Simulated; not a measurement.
GeS2 (started from an entry of an open crystallographic database), relaxed with r2SCAN: 3 runs in a PAW code, each a construction of maximally localised Wannier functions. It is tetragonal, I-42d (No. 122); a = 5.683 Å, c = 9.007 Å in the conventional setting, 24.24 Å³ an atom. Ge has 4 S at 2.23 Å; S has 2 Ge at 2.23 Å. Calculated for a static, non-magnetic cell.

```
Ge S
1.0
    -2.84148    2.84148    4.50358
     2.84148   -2.84148    4.50358
     2.84148    2.84148   -4.50358
Ge S
2 4
Direct
  0.00000 0.00000 0.00000
  0.75000 0.25000 0.50000
  0.37500 0.35297 0.47797
  0.64703 0.12500 0.02203
  0.87500 0.89703 0.52203
  0.10297 0.62500 0.97797
```

Windows count from the top of the filled bands; a dash means that no such window was set (without an outer window there is no disentanglement).

| functional | SCF mesh | trial orbitals | functions | mesh | window (eV) | frozen (eV) | Ω total (Å²) | Ω invariant (Å²) | largest spread (Å²) | least projectability | interpolation miss of the model's filled bands (eV, to the nearest computed level) |
| --- | --- | --- | --- | --- | --- | --- | --- | --- | --- | --- | --- |
| PBE | 6×6×6 | S s, S p | 16 | 4×4×4 | – | – | 22.82 | 19.95 | 1.44 | 0.64 | 0.017 |
| PBE | 6×6×6 | S s, S p | 16 | 6×6×6 | – | – | 23.60 | 20.88 | 1.49 | 0.64 | 0.002 |
| r2SCAN | 6×6×6 | S s, S p | 16 | 4×4×4 | – | – | 22.33 | 19.49 | 1.41 | 0.66 | 0.014 |

For S s, S p with PBE the spread goes 22.82 Å² (4×4×4), 23.60 Å² (6×6×6): finite differences on a coarse mesh understate it.

The runs are scalar-relativistic, without spin-orbit coupling.

Time and hardware: 3 timed runs behind this (inputs of 6 atoms) needed 12 to 19 s of wall time each, on 2 threads of AMD EPYC 7R13 (Zen 3). Launch command: `dft run input.yaml --threads 2 --pin off --max-ram 20275MiB --backend cpu --events-out ev --progress --plain --runs-dir out`. The hosts were shared with other jobs. The program was a development build.
